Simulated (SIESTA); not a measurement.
AlAs under changes of volume

One of the cells (22.675 Å³/atom); the others are scaled copies at fixed shape and fractional positions:

```
CELL_PARAMETERS angstrom
0.00000 2.83040 2.83040
2.83040 0.00000 2.83040
2.83040 2.83040 0.00000
ATOMIC_POSITIONS crystal
As 0.75000 0.75000 0.75000
Al 0.00000 0.00000 0.00000
```

| Property | Result |
| --- | --- |
| Program | SIESTA 5.4.2 |
| Functional | PBEsol |
| Potentials or basis | PseudoDojo 0.4 standard (PBEsol files) |
| Basis | DZP (energy shift 0.003 Ry; two zetas on semicore shells) |
| Grid cutoff | 500 Ry |
| Energy shift | 0.003 Ry |
| k mesh | 8 × 8 × 8 |
| Occupations | fermi-dirac, width 0.05 eV |
| Spin | no spin polarisation |

| volume (Å³/atom) | energy over the lowest point (meV/atom) | pressure (GPa) | gap on the mesh (eV) |
| --- | --- | --- | --- |
| 21.314 | 36.22 | 6.9 | 1.35 |
| 21.768 | 19.46 | 5.0 | 1.38 |
| 22.221 | 8.17 | 3.1 | 1.42 |
| 22.675 | 1.82 | 1.4 | 1.45 |
| 23.128 | 0.00 | -0.1 | 1.47 |
| 23.582 | 2.27 | -1.5 | 1.50 |
| 24.035 | ? | ? | ? |

Question: What does the run at 24.035 Å³/atom give?

Answer: Energy over the lowest point 8.18 meV/atom; pressure -2.7 GPa; gap on the mesh 1.52 eV.

Worked out: A Birch-Murnaghan fit of order 3 (a polynomial in V^(-2/3)) to the other rows has its minimum at 23.10 Å³/atom with B0 = V·E''(V) = 74 GPa and B' = 3.8. It gives 8.28 meV/atom at 24.035 Å³/atom, against the run's 8.18, and -dE/dV = -2.7 GPa, against -2.7. A straight line through the other rows of the gap, of slope 1.49 eV per unit of ln V, extrapolates to 1.53 eV, against the run's 1.52.

Energies are extrapolated to zero smearing.

Caveats: the basis of atomic orbitals isn't converged, which shifts pressures, moduli and gaps.

A mesh can miss the band edges. Spin-orbit coupling on As is left out.

Timing: 7 timed runs behind this (PBEsol single point; inputs of 2 atoms) took 23 to 26 s of wall time each (median 24 s), on one thread of AMD EPYC 9R45 (Zen 5). Launch command of the longest: `siesta < AlAs.fdf > AlAs.out 2>&1`. The hosts were shared, so the times are rough.
